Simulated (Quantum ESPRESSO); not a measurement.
Runs of Quantum ESPRESSO 7.5 on TlCl. Symmetry: Pm-3m, No. 221, cubic system. Conventional cell: a = 3.834 Å, b = 3.834 Å, c = 3.834 Å, α = 90.00°, β = 90.00°, γ = 90.00°. Around Tl (site symmetry m-3m) lie 8 Cl at 3.32 Å. Around Cl (site symmetry m-3m) lie 8 Tl at 3.32 Å. 

```csv
cell,gap on the mesh (eV),pressure (GPa)
relaxed to 5 GPa,2.19,4.8
relaxed to 20 GPa,(a),19.9
relaxed to 2 GPa,(b),1.9
relaxed to 30 GPa,0.93,29.9
relaxed to 0.3 kbar,2.34,-0.1
```

Alike in all rows: task relaxation of cell and atoms; level PBEsol; potentials or basis SSSP 1.3 efficiency PBE; no spin polarisation; k mesh 7 × 7 × 7; cutoff (eV) 857; smearing fermi-dirac 0.05 eV.

Question: Fill in the values left out.

Answer: (a) 1.34; (b) 2.27.

Caveats: the potentials were made for another functional, which shifts forces and pressure; spin-orbit coupling is left out, which as a rule narrows the gap of such compounds by several tenths of an eV; an odd mesh through Γ misses points on the zone boundary, where band edges often lie.

A k mesh can miss the band edges, and the runs leave out spin-orbit coupling on Tl.

Timing: 5 timed runs behind this (PBEsol cell relaxation; inputs of 2 atoms) needed 2.1 to 2.9 min of wall time each (median 2.6 min), on one thread of Arm Neoverse V2. Launch command: `OMP_NUM_THREADS=1 pw.x -in pw.in > pw.out`. The hosts were shared with other jobs.
